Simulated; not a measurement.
## GaF₃: random displacements

Method: DFT LDA, scalar-relativistic, plane waves, PAW. Settings: plane waves to 420 eV, k-mesh 6×6×6 (Γ-centred), Gaussian smearing 0.05 eV. No spin polarisation. Energies are free energies at this smearing, counted from the undisturbed cell; pressure is positive in compression.

The starting cell (as given, not relaxed at this level):

```xyz
8
Lattice="2.5060 1.4468 4.3300 -2.5060 1.4468 4.3300 0.0000 -2.8937 4.3300" Properties=species:S:1:pos:R:3 pbc="T T T"
Ga    0.0000    0.0000    6.4950
Ga    0.0000    0.0000    0.0000
F     0.9835   -1.1902    7.5775
F     0.5390    1.4468    7.5775
F    -1.5225   -0.2566    7.5775
F    -0.9835    1.1902    5.4125
F    -0.5390   -1.4468    5.4125
F     1.5225    0.2566    5.4125
```

The atoms are displaced (Å, in the unstrained cell):

```csv
atom,ux,uy,uz
Ga1,-0.174,-0.412,0.158
Ga2,-0.212,0.375,0.169
F3,-0.035,0.112,-0.353
F4,0.013,-0.192,-0.121
F5,0.367,0.342,0.005
F6,0.272,-0.008,0.319
F7,-0.024,-0.410,-0.171
F8,-0.207,0.194,-0.006
```

Strain (Voigt, engineering shear): (-0.0518, -0.0469, -0.0048, 0.0427, 0.0663, -0.2142).

Problem. What are the energy change, the stress and the forces?

Solution. ΔE = 4566.8 meV/atom; stress (xx, yy, zz, yz, xz, xy; compression positive) (106.69, 161.69, 177.67, 120.48, -86.68, -69.82) GPa; gap on the mesh 2.45 eV.
```tsv
atom	Fx (eV/Å)	Fy	Fz
Ga1	1.74	-0.11	-16.37
Ga2	49.90	-82.76	-95.22
F3	10.75	-8.26	6.18
F4	6.99	6.64	2.59
F5	-20.04	1.82	14.36
F6	-2.43	1.03	-3.69
F7	-45.99	89.83	91.99
F8	-0.93	-8.19	0.17
```

Cost: of two timed runs behind this (LDA single point; inputs of 8 atoms), the shorter needed 10 s of wall time and the longer 45 s, on 2 threads (processor not recorded). Launch command: `dft run input.yaml --threads 2 --pin off --max-ram 2560MiB --backend cpu --events-out ev --progress --plain --runs-dir out`. The program was a development build.
